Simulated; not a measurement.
# Optical constants of InGaAs2

Method: DFT LDA, scalar-relativistic, plane waves, PAW. Cutoff 420 eV, 12×12×12 k-points (Γ-centred), Fermi-Dirac smearing of 0.15 eV. No spin polarisation.

The cell, relaxed at this level:
```
In Ga As
1.0
     2.05579    1.18691    6.73981
    -2.05579    1.18691    6.73981
     0.00000   -2.37382    6.73981
In Ga As
1 1 2
Direct
  0.62424 0.62424 0.62424
  0.12510 0.12510 0.12510
  0.00536 0.00536 0.00536
  0.49530 0.49530 0.49530
```

In a metal these results depend on the k mesh and the smearing.

Independent-particle response (no local fields, no excitons) on a 18×18×18 mesh, broadened by 0.1 eV; the Drude term is undamped and its weight carries the smearing above, which sets much of it in a semimetal. The run couldn't bound its error over part or most of this range, so small peaks and near ties are unsure. Light polarised along y. ε₁ lacks the small share of bands above those solved.

Question: Tabulate ε₁ and ε₂ against photon energy.

Answer:
```
E (eV)      ε₁     ε₂
   0.1  -63.81   2.88
   0.6   13.54   2.33
   1.1   16.01   2.80
   1.6   21.19   7.35
   2.1   11.86  12.79
   2.6   10.53  10.23
   3.1   11.45   9.96
   3.6   15.62  19.04
   4.1   -0.34  23.44
   4.6   -6.13  13.94
   5.1   -4.05   9.51
   5.6   -5.65  10.69
   6.1   -5.73   6.30
   6.6   -4.84   4.47
   7.1   -3.99   3.35
   7.6   -3.34   2.71
   8.1   -2.77   2.23
   8.6   -2.60   1.95
   9.1   -2.30   1.48
   9.6   -1.82   1.17
```

Question: Where is the highest local maximum of ε₂ between 0.3 and 10 eV?

Answer: At 3.9 eV, where ε₂ = 25.7.

Cost: 1 run of about 33 core-minutes, on Arm Neoverse V1 (shared hosts).